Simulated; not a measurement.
# LiAu (Pm-3m): equation of state

How stiff is LiAu in PBE, and what volume does it want? The cell is scaled to several volumes.

Program: an electronic-structure code. These are calculated values, not measurements. Logs are shortened: lines on timing, memory, paths and dates and some standing lists are left out, and cuts for length are marked.

### 1 The crystal as given

Symmetry: Pm-3m, No. 221, cubic system. The conventional cell has a = 3.084 Å, b = 3.084 Å, c = 3.084 Å, α = 90.00°, β = 90.00°, γ = 90.00°. Around Au (site symmetry m-3m) lie 8 Li at 2.67 Å. Li (site symmetry m-3m) is surrounded by 8 Au at 2.67 Å.

The cell comes from a database or a generator and needn't be the stable form of this composition.

### 2 Single point, PBE, 13.79 Å³/atom (volume scaled by 0.94)

Contents of input.yaml:

```yaml
crystal:
  lattice:
    - [3.0209928559, 0.0, 0.0]
    - [0.0, 3.0209928559, 0.0]
    - [0.0, 0.0, 3.0209928559]
  atoms:
    - { symbol: Au, position: [0.5, 0.5, 0.5] }
    - { symbol: Li, position: [0.0, 0.0, 0.0] }
hamiltonian:
  xc: pbe
  pseudopotentials: { kind: paw }
kpoints:
  mp_grid: { grid: [9, 9, 9] }
scf:
  occupations: { method: fermi_dirac, width: 0.05 }
output:
  forces: true
  stress: true
  eigenvalues: true
```

Potentials or basis: built-in PAW.

Run with:

```sh
dft run input.yaml --threads 2 --pin off --max-ram 5120MiB --backend cpu --events-out ev --progress --plain --runs-dir out
```

Output:

```text
Warning: RAYON_NUM_THREADS=2 ignored (pool sized by the plan → 2); use --threads N
Engine: dft, x86_64-unknown-linux-gnu
Pseudopotentials: kind: paw
Pseudopotential: Au, paw, valence charge 19, recommended cutoff 420 eV (normal), Au.paw
Pseudopotential: Li, paw, valence charge 3, recommended cutoff 420 eV (normal), Li.paw
Functional definition: PBE
  parameter kappa = 0.804
  parameter beta = 0.06672455060314922
  exchange = pbe_x(kappa = kappa, mu = beta*pi^2/3)
  correlation = pbe_c(beta = beta)
Crystal: 2 atoms, lattice volume = 27.571 Å³
Basis set: ecut = 420 eV, 515 PW (Γ), exchange–correlation on 48×48×48 points (8 copies of the dense FFT grid, shifted against one another)
Bands: 15, of which v1, the nominal top of the filled ones, is band 11 counted from 1 (10 counted from 0)
Symmetry: 48 space group operations
Space group: Pm-3m (ITA 221), of the structure as read, at distance tolerance 3.0e-5 Å
k-points: 35 of 729
Non-local potential: Au, projectors of the file, l = 0: 3, l = 1: 2, l = 2: 2, l = 3: 1
Non-local potential: Li, projectors of the file, l = 0: 3, l = 1: 2, l = 2: 1
PAW form: soft (Blöchl's): semilocal exchange-correlation on the pseudo side does not see the compensation charge
PAW one-centre angular grid: Au, 590 points (default); XC on 64 Gauss nodes
PAW one-centre angular grid: Li, 110 points (default); XC on 64 Gauss nodes
Initial density: superposition of atomic densities (neutral atoms: chi_scale 0, normalization atom), corrected by the library's trained network
Initial wavefunctions: pseudopotential atomic-orbital guess
Functional: x = pbe(κ = 0.804, μ = 0.2195149727645171), c = pbe(β = 0.06672455060314922)
SCF iter   1: F=—  HF=-13355.027367 eV  |F-HF|=—  |Δ(HF+E_count)|=         —  Δρ=1.32e-3  dr2=1.46e-4  ethr=1.77e-3  ⟨swp⟩=5.1  Hψ=2438  notcnv=0
preconditioner: auto → none  [insulator: Δε(μ)=0.136 eV  Ē_g=11.753 eV  σ=0.050 eV  W_gap=0.59  n_scr=6 (ndim 8)  ℏωp=24.5 eV  f_vac=0.000  D(μ)=0.55/eV (n_scr^D=0)  ε∞_Penn≈5.3]
SCF iter   2: F=—  HF=-13355.027840 eV  |F-HF|=—  |Δ(HF+E_count)|=   4.74e-4  Δρ=6.61e-4  dr2=3.78e-5  ethr=6.63e-7  ⟨swp⟩=2.4  Hψ=1186  notcnv=0
SCF iter   3: F=—  HF=-13355.027903 eV  |F-HF|=—  |Δ(HF+E_count)|=   6.23e-5  Δρ=2.99e-4  dr2=2.89e-5  ethr=1.72e-7  ⟨swp⟩=2.0  Hψ=731  notcnv=0
SCF iter   4: F=—  HF=-13355.027895 eV  |F-HF|=—  |Δ(HF+E_count)|=   7.45e-6  Δρ=2.66e-5  dr2=1.73e-7  ethr=1.31e-7  ⟨swp⟩=2.1  Hψ=700  notcnv=0
iter 5 did not close the SCF: its close was put off for the readings that it lacked (scf_convergence_deferred on its scf_iter line)
SCF iter   5: F=-13355.027895 eV  HF=-13355.027895 eV  |F-HF|=9.18e-9  |Δ(HF+E_count)|=   3.68e-8  Δρ=8.69e-6  dr2=1.84e-8  ethr=7.88e-10  ⟨swp⟩=2.1  Hψ=774  notcnv=0
SCF iter   6: F=-13355.027895 eV  HF=-13355.027895 eV  |F-HF|=4.67e-10  |Δ(HF+E_count)|=  2.46e-10  Δρ=2.44e-6  dr2=1.16e-9  ethr=8.38e-11  ⟨swp⟩=2.0  Hψ=1596  notcnv=0
SCF 1 converged in 6 iterations: F = -13355.027895 eV  dr2 = 1.16e-9
SCF converged after 6 iterations
Free energy (F): -13355.027895 eV
Harris-Foulkes:  -13355.027895 eV  (|F-HF|=4.67e-10)
Internal energy: -13355.023124 eV  (E = F + TS)
E sigma→0 (E₀):  -13355.025510 eV
Entropy (-TS):   -0.004771 eV (-2.385 meV/atom)
Fermi energy:    14.232370 eV
--- Per-component energies (eV) ---
  E_band       = -384.514202
  E_kinetic    = 629.742381
  E_local      = -2284.830990  (includes V_loc(G=0)·N_el)
  E_nonlocal   = 39.314330
  E_hartree    = 948.323342
  E_xc         = -240.423186
  E_vxc        = -291.256995  (∫ρ·V_xc dr)
  E_paw        = -9727.320542  (= ΣΔE_a)
  E_vpaw       = -374.129389  (= ΣTr[D̂ρ^β])
  E_aug_tail   = 0.001619  (compensation charges beyond the density's cutoff)
  E_ewald      = -2719.830078
  E_smearing   = -0.004771  (= −TS)
  E_closure    = 0.000000  (closes the sum)
  Σ components = -13355.027895   (vs F -13355.027895, Δ=0.00e0)
--- Forces (eV/Å), atoms counted from 1 ---
  atom   1  Au     0.00000000     0.00000000    -0.00000000
  atom   2  Li    -0.00000000     0.00000000    -0.00000000
  max |Σ_I F_I| component: 3.78e-29 eV/Å
--- Stress (GPa, compression-positive) ---
        7.805759       0.000000       0.000000
        0.000000       7.805759       0.000000
        0.000000       0.000000       7.805759
  P = ⅓ Tr σ = 7.8058 GPa (78.058 kbar)
--- Band table (eV; the first three rows and the last of 35) ---
  k-point 0: bands = ["-91.5158", "-42.9193", "-42.9193", "-42.9193", "-31.2990", "6.1605", "8.3699", "8.3699", "10.9735", "10.9735", "10.9735", "21.3657", "21.3657", "21.3657", "28.2033"]
  k-point 1: bands = ["-91.5156", "-42.9273", "-42.9187", "-42.9187", "-31.2977", "6.3525", "8.4048", "8.5124", "10.8346", "10.8346", "10.9849", "20.3571", "21.7442", "21.7442", "27.8579"]
  k-point 2: bands = ["-91.5151", "-42.9474", "-42.9171", "-42.9171", "-31.2943", "6.8000", "8.4949", "9.0312", "10.5076", "10.5076", "11.0139", "18.3087", "22.7889", "22.7889", "27.0628"]
  k-point 34: bands = ["-91.5103", "-42.9731", "-42.9730", "-42.9730", "-31.2739", "8.4266", "8.4422", "8.4422", "11.7222", "11.7222", "16.8294", "18.7382", "18.7382", "21.0881", "22.8664"]
```

Run time: 0.98 s. Hardware: 2 threads of Intel Xeon at 2.70GHz, shared host; peak memory 0.31 GiB.

What came out:

| Item | Value |
| --- | --- |
| Free energy | -13355.0279 eV |
| Pressure | 7.8 GPa |
| Band gap on the k mesh | none (metal or under the smearing width) |

### 3 Single point, PBE, 14.08 Å³/atom (volume scaled by 0.96)

Edit input.yaml of step 2 so:

```diff
@@ -2,5 +2,5 @@
   lattice:
-    - [3.0209928559, 0.0, 0.0]
-    - [0.0, 3.0209928559, 0.0]
-    - [0.0, 0.0, 3.0209928559]
+    - [3.0422681544, 0.0, 0.0]
+    - [0.0, 3.0422681544, 0.0]
+    - [0.0, 0.0, 3.0422681544]
   atoms:
@@ -19 +19,5 @@
   eigenvalues: true
+  write_density: true
+  write_potential: true
+  elf: true
+  volumetric_format: npy
```

Potentials or basis: built-in PAW.

Run with:

```sh
dft run input.yaml --threads 2 --pin off --max-ram 5120MiB --backend cpu --events-out ev --progress --plain --runs-dir out
```

Run time: 1.3 s. Hardware: 2 threads of Intel Xeon at 2.70GHz, shared host; peak memory 0.31 GiB.

Results (log left out):

```
Free energy            : -13355.0529 eV
Pressure               : 5.9 GPa
Band gap on the k mesh : none (metal or under the smearing width)
```

### 4 Single point, PBE, 14.37 Å³/atom (volume scaled by 0.98)

Edit input.yaml of step 3 so:

```diff
@@ -2,5 +2,5 @@
   lattice:
-    - [3.0422681544, 0.0, 0.0]
-    - [0.0, 3.0422681544, 0.0]
-    - [0.0, 0.0, 3.0422681544]
+    - [3.0632499772, 0.0, 0.0]
+    - [0.0, 3.0632499772, 0.0]
+    - [0.0, 0.0, 3.0632499772]
   atoms:
```

Run with:

```sh
dft run input.yaml --threads 2 --pin off --max-ram 5120MiB --backend cpu --events-out ev --progress --plain --runs-dir out
```

Run time: 1.4 s. Hardware: 2 threads of Intel Xeon at 2.70GHz, shared host; peak memory 0.32 GiB.

The run converged. Its results:

```yaml
Free_energy: -13355.0714 eV
Pressure: 4.2 GPa
Band_gap_on_the_k_mesh: none (metal or under the smearing width)
```

### 5 Single point, PBE, 14.67 Å³/atom

Contents of input.yaml:

```yaml
crystal:
  lattice:
    - [3.08394824, 0.0, 0.0]
    - [0.0, 3.08394824, 0.0]
    - [0.0, 0.0, 3.08394824]
  atoms:
    - { symbol: Au, position: [0.5, 0.5, 0.5] }
    - { symbol: Li, position: [0.0, 0.0, 0.0] }
hamiltonian:
  xc: pbe
  pseudopotentials: { kind: paw }
kpoints:
  mp_grid: { grid: [9, 9, 9] }
scf:
  occupations: { method: fermi_dirac, width: 0.05 }
output:
  forces: true
  stress: true
  eigenvalues: true
```

Run with:

```sh
dft run input.yaml --threads 2 --pin off --max-ram 5120MiB --backend cpu --events-out ev --progress --plain --runs-dir out
```

Run time: 1 s. Hardware: 2 threads of Intel Xeon at 2.70GHz, shared host; peak memory 0.31 GiB.

Results (log left out):

```yaml
Free_energy: -13355.0841 eV
Pressure: 2.7 GPa
Band_gap_on_the_k_mesh: none (metal or under the smearing width)
```

### 6 Single point, PBE, 14.96 Å³/atom (volume scaled by 1.02)

Edit input.yaml of step 5 so:

```diff
@@ -2,5 +2,5 @@
   lattice:
-    - [3.08394824, 0.0, 0.0]
-    - [0.0, 3.08394824, 0.0]
-    - [0.0, 0.0, 3.08394824]
+    - [3.1043723335, 0.0, 0.0]
+    - [0.0, 3.1043723335, 0.0]
+    - [0.0, 0.0, 3.1043723335]
   atoms:
@@ -19 +19,5 @@
   eigenvalues: true
+  write_density: true
+  write_potential: true
+  elf: true
+  volumetric_format: npy
```

Potentials or basis: built-in PAW.

Run with:

```sh
dft run input.yaml --threads 2 --pin off --max-ram 5120MiB --backend cpu --events-out ev --progress --plain --runs-dir out
```

It took 1.6 s on 2 threads of Intel Xeon at 2.70GHz, shared host; peak memory 0.32 GiB.

It converged, with:

```
Free energy            : -13355.0916 eV
Pressure               : 1.4 GPa
Band gap on the k mesh : none (metal or under the smearing width)
```

### 7 Single point, PBE, 15.25 Å³/atom (volume scaled by 1.04)

Edit input.yaml of step 6 so:

```diff
@@ -2,5 +2,5 @@
   lattice:
-    - [3.1043723335, 0.0, 0.0]
-    - [0.0, 3.1043723335, 0.0]
-    - [0.0, 0.0, 3.1043723335]
+    - [3.1245311603, 0.0, 0.0]
+    - [0.0, 3.1245311603, 0.0]
+    - [0.0, 0.0, 3.1245311603]
   atoms:
```

Run with:

```sh
dft run input.yaml --threads 2 --pin off --max-ram 5120MiB --backend cpu --events-out ev --progress --plain --runs-dir out
```

It took 1.6 s on 2 threads of Intel Xeon at 2.70GHz, shared host; peak memory 0.32 GiB.

The run converged. Its results:

* Free energy: -13355.0944 eV
* Pressure: 0.2 GPa
* Band gap on the k mesh: none (metal or under the smearing width)

### 8 Single point, PBE, 15.55 Å³/atom (volume scaled by 1.06)

Contents of input.yaml:

```yaml
crystal:
  lattice:
    - [3.1444331692, 0.0, 0.0]
    - [0.0, 3.1444331692, 0.0]
    - [0.0, 0.0, 3.1444331692]
  atoms:
    - { symbol: Au, position: [0.5, 0.5, 0.5] }
    - { symbol: Li, position: [0.0, 0.0, 0.0] }
hamiltonian:
  xc: pbe
  pseudopotentials: { kind: paw }
kpoints:
  mp_grid: { grid: [9, 9, 9] }
scf:
  occupations: { method: fermi_dirac, width: 0.05 }
output:
  forces: true
  stress: true
  eigenvalues: true
```

Run with:

```sh
dft run input.yaml --threads 2 --pin off --max-ram 5120MiB --backend cpu --events-out ev --progress --plain --runs-dir out
```

Wall time 1.1 s (2 threads of Intel Xeon at 2.70GHz, shared host); peak memory 0.31 GiB.

It converged, with:

```
Free energy            : -13355.0932 eV
Pressure               : -0.9 GPa
Band gap on the k mesh : none (metal or under the smearing width)
```

### 9 Equation of state, PBE

Potentials or basis: built-in PAW.

No new run: the results of the series are fitted here.

Results:

```yaml
Equilibrium_volume: 15.31 Å³/atom
Bulk_modulus: 57 GPa
Pressure_derivative_of_the_bulk_modulus: 5.1
```

Energy against volume, from the lowest point:
```tsv
volume (Å³/atom)	energy (meV/atom)
13.785	33.27
14.079	20.74
14.372	11.50
14.665	5.17
14.959	1.43
15.252	0.00
15.545	0.61
```

The run has no spin-orbit coupling, so splittings on Au are missing.
